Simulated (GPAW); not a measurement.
A run of GPAW 26.7.0 is set up as follows.

The input run.py:

```python
import numpy as np
from ase.dft.bandgap import bandgap
from ase.io import read, write
from gpaw import GPAW, PW
from gpaw.response.bse import BSE

atoms = read('POSCAR')

calc = GPAW(mode=PW(500),
            xc='RPBE',
            kpts={'size': (7, 6, 6), 'gamma': True},
            occupations={'name': 'fermi-dirac', 'width': 0.05},
            nbands=18,
            convergence={'density': 1e-06},
            maxiter=80,
            txt='gpaw.txt')
atoms.calc = calc
energy = atoms.get_potential_energy()
calc.write('gs.gpw')
write('result.traj', atoms)
print(f'Energy: {energy:.6f} eV')
print('Fermi level:', round(calc.get_fermi_level(), 4), 'eV')
print(f'Gap: {bandgap(calc)[0]:.4f} eV, direct: {bandgap(calc, direct=True)[0]:.4f} eV')

dense = calc.fixed_density(kpts={'size': (5, 5, 5), 'gamma': True},
                           nbands=31, convergence={'bands': 25},
                           update_fermi_level=True, txt='dense.txt')
dense.write('dense.gpw', mode='all')
gap = bandgap(dense, direct=True)[0]
print(f'Direct gap on the dense mesh: {gap:.4f} eV')

bse = BSE('dense.gpw',
          ecut=50,
          valence_bands=range(6, 9),
          conduction_bands=range(9, 10),
          nbands=25,
          mode='BSE',
          integrate_gamma='sphere',
          direction=0,
          txt='bse.txt',
          eshift=0.5)
bse.get_dielectric_function(w_w=np.linspace(0, 11, 221), eta=0.2, filename='bse.csv', write_eig='eig.dat')
_, energies, weights = np.loadtxt('eig.dat', unpack=True)
bright = energies[weights > 1e-3 * weights.max()]
print(f'Lowest exciton {energies.min():.4f} eV, lowest bright one {bright.min():.4f} eV')
```

File POSCAR:

```
InP
1.0
    0.1071420000      2.9811570000      2.9189400000
    2.9713310000      0.0446290000      2.9814520000
    2.9435950000      3.0159340000      0.0723650000
In P
1 1
Direct
    0.0000000000      0.0000000000      0.0000000000
    0.7500000000      0.7500000000      0.7500000000
```

Potentials or basis: the program's PAW data sets (release 1.2.1) made for this functional, pw.

Run with:

```bash
$ OMP_NUM_THREADS=1 python run.py
```

Question: What does it give for the exciton binding energy?

Answer: 0.08 eV.

Question: Estimate the band gap on the k mesh, mean-field level.

Answer: 0.68 eV, direct.

Lowest exciton energies (eV): 1.10, 1.24, 1.33, 2.58, 2.61, 2.61, 2.66, 2.66

Caveat: the band lists can cut through equal levels, which moves peak heights; the k mesh is coarse; on so coarse a mesh excitons come out too strongly bound; on this mesh the treatment of q = 0 moves the result by about a tenth of an eV; the long-wavelength limit can be off by a per cent or two; the static dielectric constant lacks the antiresonant part and is too small; spectra need much finer meshes, so this one isn't converged; spin-orbit coupling is left out, which moves the levels of the heavy elements; an odd mesh through Γ misses points on the zone boundary, where band edges often lie.

Timing: the GPAW run behind this (2 atoms in its input) took 8.1 min on one thread of Arm Neoverse V2. The host was shared with other jobs.
